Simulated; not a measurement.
## Mn$_{2}$Sn (P6_3/mmc)

Theory: DFT PBE, scalar-relativistic, plane waves, PAW.

Plane waves to 420 eV, a k mesh through Γ of 9×9×8 on the computed 6-atom cell and Gaussian smearing (0.10 eV); collinear spin from starting moments 3.48 3.48 3.19 3.19 0 0 μB.

The structure is relaxed at this level of theory with its symmetry kept. Whether it is the stable form of this composition wasn't checked.

```cif
data_structure
_symmetry_space_group_name_H-M 'P 1'
_symmetry_Int_Tables_number 1
_cell_length_a 4.5020
_cell_length_b 4.5020
_cell_length_c 5.4879
_cell_angle_alpha 90.000
_cell_angle_beta 90.000
_cell_angle_gamma 120.000
_cell_volume 96.33
loop_
_atom_site_label
_atom_site_type_symbol
_atom_site_fract_x
_atom_site_fract_y
_atom_site_fract_z
_atom_site_occupancy
Mn1 Mn 0.00000 0.00000 0.00000 1
Mn2 Mn 0.00000 0.00000 0.50000 1
Mn3 Mn 0.33333 0.66667 0.75000 1
Mn4 Mn 0.66667 0.33333 0.25000 1
Sn1 Sn 0.33333 0.66667 0.25000 1
Sn2 Sn 0.66667 0.33333 0.75000 1
```

- Space group: P6_3/mmc (No. 194)
- Volume per atom: 108.3 bohr³
- Formation energy from the elements' standard states (uncorrected): +0.209 eV/atom
- Kohn–Sham band gap: none (metal)
- Density of states at the Fermi level: 3.40 states/eV per cell
- Löwdin character within 0.5 eV of the Fermi level: Mn 3d 83 %, Sn 5p 9 %, unprojected 4 %
- Bader charges (e): Mn (2 in the cell) 0.26, Mn (2 in the cell) 0.09, Sn (2 in the cell) -0.35
- Total moment: 12.18 μB per cell
- Site moments (μB; atoms counted from 1 over the whole cell): Mn (atom 1) 3.16, Mn (atom 2) 3.16, Mn (atom 3) 2.90, Mn (atom 4) 2.90, Sn (atom 5) -0.09, Sn (atom 6) -0.09

The run saw a state lower than the one given here. Only parallel moments were tried here.

Only this magnetic start was tried.

Cost: 3 timed runs behind this (inputs of 2 to 29 atoms) took 6.6 s to 3.5 min of wall time each, on 1 to 10 threads of Arm Neoverse V2 or Intel Xeon Platinum 8259CL (Skylake/Cascade Lake), where recorded. Launch command of the longest: `dft run input.yaml --threads 1 --pin off --max-ram 2560MiB --backend cpu --events-out ev --progress --plain --runs-dir out`. Some hosts were shared, and the program was a development build.
